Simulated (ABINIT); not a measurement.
The system is Al2O3.

```
Al O
1.0
     1.50084    0.86651    5.76671
    -1.50084    0.86651    5.76671
     0.00000   -1.73302    5.76671
Al O
2 3
Direct
  0.30674 0.30674 0.30674
  0.80706 0.80706 0.80706
  0.19349 0.19349 0.19349
  0.41788 0.41788 0.41788
  0.97183 0.97183 0.97183
```

Measurements of this composition are mostly on another form, of space group No. 167.

Base run:

| Quantity | Value |
| --- | --- |
| Program | ABINIT 10.8.3 (patched build) |
| Functional | PBEsol |
| Potentials or basis | JTH PAW PBE v2.0 |
| Cutoff | 626 eV |
| k mesh | 10 × 10 × 10 |
| Occupations | fermi-dirac, width 0.05 eV |
| Spin | no spin polarisation |

Its results: band gap on the k mesh 4.16 eV, direct; pressure 3.7 GPa; largest force 0.074 eV/Å.

The run is repeated on the same cell with these changes: functional from PBEsol to LDA; potentials or basis from JTH PAW PBE v2.0 to JTH PAW LDA v2.0. What comes out?

Band gap on the k mesh 4.20 eV, direct; pressure -4.4 GPa; largest force 0.023 eV/Å.

Caveats: the atomic spheres overlap; the PAW data sets were made with another functional, which shifts forces and pressure a little (some runs).

Wall time of the runs with 5 atoms in the input: LDA band structure, 2.9 min; PBEsol band structure, 3.1 min. They ran on one thread of AMD EPYC 9R45 (Zen 5). Launch command: `abinit run.abi > log 2>&1`. This isn't a like-for-like benchmark. The hosts were shared, so the times are rough.
